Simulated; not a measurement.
The cell is SrClF (started from an entry of an open crystallographic database); cell and atoms were relaxed with r2SCAN. The symmetry is P4/nmm (No. 129, tetragonal); a = 4.124 Å, c = 6.982 Å in the conventional setting, 19.79 Å³ an atom. Sr has 4 F at 2.49 Å and 5 Cl at 3.11 Å; Cl has 5 Sr at 3.11 Å and 4 F at 3.22 Å; F has 4 Sr at 2.49 Å and 4 Cl at 3.22 Å.

5 runs of a plane-wave code on this cell differ in the functional (and in the settings that go with it). Levels are in eV from each run's valence top; v1 is the last filled band, c1 the first empty one.

Run A, mean stress +0.6 GPa (compression positive):
```tsv
point	v4	v3	v2	v1	c1	c2
Γ	-0.95	-0.04	0.00	0.00	7.36	7.65
X	-0.64	-0.64	-0.30	-0.30	8.63	8.63
M	-0.73	-0.73	-0.37	-0.37	9.47	9.47
Z	-0.85	-0.57	-0.05	-0.05	8.16	8.21
R	-0.62	-0.62	-0.18	-0.18	8.73	8.73
A	-0.62	-0.62	-0.44	-0.44	10.03	10.03
```

Run B, mean stress +0.4 GPa (compression positive):
```tsv
point	v4	v3	v2	v1	c1	c2
Γ	-0.96	-0.05	0.00	0.00	8.11	8.37
X	-0.65	-0.65	-0.31	-0.31	9.38	9.38
M	-0.74	-0.74	-0.38	-0.38	10.23	10.23
Z	-0.86	-0.59	-0.05	-0.05	8.90	8.96
R	-0.62	-0.62	-0.19	-0.19	9.48	9.48
A	-0.63	-0.63	-0.45	-0.45	10.79	10.79
```

Run C, mean stress 0.0 GPa (compression positive):
```tsv
point	v4	v3	v2	v1	c1	c2
Γ	-0.93	-0.01	-0.01	0.00	6.51	7.03
X	-0.63	-0.63	-0.29	-0.29	7.80	7.80
M	-0.68	-0.68	-0.36	-0.36	8.59	8.59
Z	-0.80	-0.55	-0.07	-0.07	7.30	7.32
R	-0.60	-0.60	-0.16	-0.16	7.91	7.91
A	-0.55	-0.55	-0.44	-0.44	9.20	9.20
```

Run D, mean stress -4.4 GPa (compression positive):
```tsv
point	v4	v3	v2	v1	c1	c2
Γ	-0.92	-0.01	0.00	0.00	5.64	5.76
X	-0.63	-0.63	-0.30	-0.30	6.85	6.85
M	-0.70	-0.70	-0.37	-0.37	7.59	7.59
Z	-0.79	-0.61	-0.06	-0.06	6.41	6.46
R	-0.60	-0.60	-0.17	-0.17	6.97	6.97
A	-0.57	-0.57	-0.45	-0.45	8.13	8.13
```

Run E, mean stress 0.0 GPa (compression positive):
```tsv
point	v4	v3	v2	v1	c1	c2
Γ	-0.99	-0.07	0.00	0.00	8.93	9.21
X	-0.67	-0.67	-0.32	-0.32	10.23	10.23
M	-0.77	-0.77	-0.39	-0.39	11.13	11.13
Z	-0.90	-0.59	-0.04	-0.04	9.72	9.83
R	-0.64	-0.64	-0.20	-0.20	10.33	10.33
A	-0.66	-0.66	-0.46	-0.46	11.70	11.70
```

**Question.** Match the runs to LDA, r2SCAN, HSE06, DDH-PBE0, PBE0.

**Answer.** A is HSE06, B is PBE0, C is r2SCAN, D is LDA, E is DDH-PBE0. In order of the gap: LDA 5.64, r2SCAN 6.51, HSE06 7.36, PBE0 8.11, DDH-PBE0 8.93 eV.

The values are computed, spin-unpolarised, and not measurements.

The stress of a hybrid is loosely converged in these runs.

The meshes of the hybrids are coarse, so their gaps aren't converged to the digits shown.

Run times: 6 of the runs behind this (inputs of 6 atoms) needed 3.8 to 52 s of wall time each (median 14 s), on 2 threads (processor not recorded). Of these: LDA single point, 3.8 s; PBE band structure, 7.3 s; r2SCAN single point, 8.3 s; PBE relaxation, 21 s; r2SCAN relaxation, 30 s. Launch command: `dft run input.yaml --threads 2 --pin off --max-ram 29491MiB --backend cpu --events-out ev --progress --plain --runs-dir out`. This isn't a like-for-like benchmark. The program was a development build.
